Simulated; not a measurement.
# Point defect: In on a Si site in Si

These are results of an electronic-structure code, DFT PBE, scalar-relativistic, plane waves, PAW, not measurements. Run with 420 eV cutoff, 1×1×1 k-mesh, Gaussian smearing of 0.01 eV, collinear spin in charge 0 alone.

Host crystal, relaxed:

```
Si
1.0
     0.00000    2.73505    2.73505
     2.73505    0.00000    2.73505
     2.73505    2.73505    0.00000
Si
2
Cartesian
  4.1026 4.1026 4.1026
  2.7350 2.7350 2.7350
```

Supercell of 32 atoms, rows in host cell vectors: -1 -1 3; 3 -1 -1; -1 3 -1. Atoms relax at the host's cell from a start displaced at random by 0.06 Å near the defect, so other minima may exist. The cell is small, so energies carry finite-size errors of tenths of an eV. The zone centre alone is far too coarse a mesh for this cell, so the numbers show that error and aren't the defect's converged properties. The host's Kohn–Sham gap is 0.61 eV.

Defect: In on a Si site, charge 0.

Command:

```bash
dft run input.yaml --threads 4 --pin off --max-ram 8192MiB --backend cpu --events-out ev --progress --plain --runs-dir out
```

The input:

```yaml
crystal:
  lattice:
    - [5.4700937543, 5.4700937543, -5.4700937543]
    - [-5.4700937543, 5.4700937543, 5.4700937543]
    - [5.4700937543, -5.4700937543, 5.4700937543]
  atoms:
    - { symbol: In, position: [0.4993461939, 0.7506975433, 1.0133725998], spin: 0.2 }
    - { symbol: Si, position: [0.25, 0.75, 0.25] }
    - { symbol: Si, position: [0.0, 0.75, 0.5] }
    - { symbol: Si, position: [0.5, 1.0, 0.75] }
    - { symbol: Si, position: [0.75, 0.75, 0.75] }
    - { symbol: Si, position: [0.25, 1.0, 1.0] }
    - { symbol: Si, position: [0.0, 0.0, 0.25] }
    - { symbol: Si, position: [0.5, 0.25, 0.5] }
    - { symbol: Si, position: [0.75, 0.0, 0.5] }
    - { symbol: Si, position: [0.25, 0.25, 0.75] }
    - { symbol: Si, position: [0.0, 0.25, 0.0] }
    - { symbol: Si, position: [0.5, 0.5, 0.25] }
    - { symbol: Si, position: [0.75, 0.25, 0.25] }
    - { symbol: Si, position: [0.25, 0.5, 0.5] }
    - { symbol: Si, position: [0.0, 0.5, 0.75] }
    - { symbol: Si, position: [0.75, 0.5, 0.0] }
    - { symbol: Si, position: [0.2488568383, 0.4975924377, 0.7539236548], spin: 0.2 }
    - { symbol: Si, position: [0.0, 0.5, 0.0] }
    - { symbol: Si, position: [0.75, 0.5, 0.25] }
    - { symbol: Si, position: [0.25, 0.75, 0.5] }
    - { symbol: Si, position: [0.5, 0.5, 0.5] }
    - { symbol: Si, position: [0.0, 0.75, 0.75] }
    - { symbol: Si, position: [0.7448030536, 0.7457135369, -0.0177444325], spin: 0.2 }
    - { symbol: Si, position: [0.25, 0.0, 0.25] }
    - { symbol: Si, position: [0.5124714305, 0.7493124473, 0.268341238], spin: 0.2 }
    - { symbol: Si, position: [0.0, 0.0, 0.5] }
    - { symbol: Si, position: [0.75, 0.0, 0.75] }
    - { symbol: Si, position: [0.25, 0.25, 0.0] }
    - { symbol: Si, position: [0.4993687461, -0.0050851572, -0.0043976658], spin: 0.2 }
    - { symbol: Si, position: [0.0, 0.25, 0.25] }
    - { symbol: Si, position: [0.75, 0.25, 0.5] }
    - { symbol: Si, position: [0.5, 0.25, 0.75] }
  host:
    lattice:
      - [0.0, 2.7350468771, 2.7350468771]
      - [2.7350468771, 0.0, 2.7350468771]
      - [2.7350468771, 2.7350468771, 0.0]
    atoms:
      - { symbol: Si, position: [0.75, 0.75, 0.75] }
      - { symbol: Si, position: [0.5, 0.5, 0.5] }
basis:
  ecutwfc: 420
  xc_grid: 2
kpoints:
  mp_grid: { grid: [1, 1, 1], shift: [0.0, 0.0, 0.0] }
hamiltonian:
  xc: pbe
scf:
  occupations: { method: gaussian, width: 0.01 }
output:
  forces: true
  stress: false
  eigenvalues: true
  populations: true
  charged_corrections:
    defect_position: [0.5, 0.75, 1.0]
    epsilon: [[12.9823, 0.0, 0.0], [0.0, 12.9823, 0.0], [0.0, 0.0, 12.9823]]
magnetization:
  spin_polarized: true
relax:
  adjacent_minimum: "off"
  f_tol: 0.025
  max_steps: 45
```

From the output:

```
Warning: RAYON_NUM_THREADS=4 ignored (pool sized by the plan → 4); use --threads N
Crystal: 32 atoms, lattice volume = 654.703 Å³
Basis set: ecut = 420 eV, 12839 PW (Γ), exchange–correlation on 128×128×128 points (8 copies of the dense FFT grid, shifted against one another)
Bands: 101, of which v1, the nominal top of the filled ones, is band 69 counted from 1 (68 counted from 0)
Symmetry: 1 space group operations
Space group: P1 (ITA 1), of the structure as read, at distance tolerance 8.7e-5 Å
k-points: 1
relax step   1: F+E_penalty+E_count = -25301.13822519 eV  Δ(F+E_penalty+E_count) = +0.000e0 eV  max|allowed force component| = 2.244e0 eV/Å  Δτ_max = 0.0000 Å
relax step   2: F+E_penalty+E_count = -25301.84472997 eV  Δ(F+E_penalty+E_count) = -7.065e-1 eV  max|allowed force component| = 3.671e-1 eV/Å  Δτ_max = 0.1794 Å
relax step   3: F+E_penalty+E_count = -25301.87893298 eV  Δ(F+E_penalty+E_count) = -3.420e-2 eV  max|allowed force component| = 8.357e-2 eV/Å  Δτ_max = 0.0206 Å
relax step   4: F+E_penalty+E_count = -25301.84342023 eV  Δ(F+E_penalty+E_count) = +3.551e-2 eV  max|allowed force component| = 4.910e-1 eV/Å  Δτ_max = 0.1090 Å
relax step   5: F+E_penalty+E_count = -25301.89954258 eV  Δ(F+E_penalty+E_count) = -2.061e-2 eV  max|allowed force component| = 6.894e-2 eV/Å  Δτ_max = 0.0536 Å
relax step   6: F+E_penalty+E_count = -25301.91502497 eV  Δ(F+E_penalty+E_count) = -1.548e-2 eV  max|allowed force component| = 1.820e-1 eV/Å  Δτ_max = 0.0986 Å
relax step   7: F+E_penalty+E_count = -25301.92573506 eV  Δ(F+E_penalty+E_count) = -1.071e-2 eV  max|allowed force component| = 9.730e-2 eV/Å  Δτ_max = 0.0235 Å
relax step   8: F+E_penalty+E_count = -25301.93360784 eV  Δ(F+E_penalty+E_count) = -7.873e-3 eV  max|allowed force component| = 7.870e-2 eV/Å  Δτ_max = 0.0648 Å
relax step   9: F+E_penalty+E_count = -25301.93374803 eV  Δ(F+E_penalty+E_count) = -1.402e-4 eV  max|allowed force component| = 8.823e-2 eV/Å  Δτ_max = 0.0381 Å
relax step  10: F+E_penalty+E_count = -25301.93933513 eV  Δ(F+E_penalty+E_count) = -5.587e-3 eV  max|allowed force component| = 2.875e-2 eV/Å  Δτ_max = 0.0181 Å
relax step  11: F+E_penalty+E_count = -25301.93997873 eV  Δ(F+E_penalty+E_count) = -6.436e-4 eV  max|allowed force component| = 2.448e-2 eV/Å  Δτ_max = 0.0062 Å
SCF converged after 7 iterations
Free energy (F): -25301.939979 eV
E sigma→0 (E₀):  -25301.939979 eV
Fermi energy:    6.577436 eV
```

The relaxation gained 0.80 eV in 11 steps. The run took 2.3 min on 4 threads of Intel(R) Xeon(R) Processor @ 2.10GHz (Emerald Rapids), with other jobs on the host, peak memory 0.87 GiB.